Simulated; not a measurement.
# C: excitons and shallow donors from band masses and screening

All numbers below come from an electronic-structure code, DFT PBE, scalar-relativistic, plane waves, PAW.

Cutoff 420 eV; k points 12×12×6 on the computed 4-atom cell (Γ-centred); Gaussian smearing, width 0.02 eV; no spin polarisation.

Relaxed cell: P6_3/mmc, a = 2.512 Å, b = 2.512 Å, c = 4.180 Å, α = 90.00°, β = 90.00°, γ = 120.00°, 4 atoms in the primitive cell.

The calculation gives a Kohn–Sham gap of 3.35 eV, an electron mass of 0.384 mₑ and a hole mass of 0.457 mₑ (harmonic means over x, y, z and over the bands degenerate at each edge), and ε∞ = 5.89 (independent particles, mean of the diagonal). Masses and screening differ among the axes, which the isotropic model averages.

Q: Estimate the binding energy and radius of a Wannier–Mott exciton and of a shallow donor, and say whether the hydrogenic model can hold.

A: The reduced mass is μ = mₙmₕ/(mₙ + mₕ) = 0.209 mₑ, with mₙ and mₕ the band masses. With E_b = 13.606 eV × μ/ε² and a = 0.529 Å × ε/μ (μ in mₑ) the exciton has E_b = 82 meV and a = 14.9 Å. For a donor μ is the electron mass: 151 meV and 8.1 Å. The exciton's radius is 6 times the shortest lattice vector (2.51 Å), so the continuum picture is reasonable. In a polar crystal the ions screen too, so a state bound more weakly than an optical phonon feels the larger static constant, which lowers the energy and widens the orbit. The other way, the small Kohn–Sham gap and the missing local fields make ε∞ too large and the masses tend to be too light, which underbinds. The edges lie at different points of the zone, so the exciton is indirect.

Time and hardware: 3 of the runs behind this (inputs of 4 atoms) took 1.2 to 33 s of wall time each, on one thread of AMD EPYC 9R14 (Zen 4) or Arm Neoverse V2. Among them: PBE single point, 30 s. Launch command: `dft run input.yaml --threads 1 --pin off --max-ram 2560MiB --backend cpu --events-out ev --progress --plain --runs-dir out`. The hosts were shared with other jobs. The program was a development build.
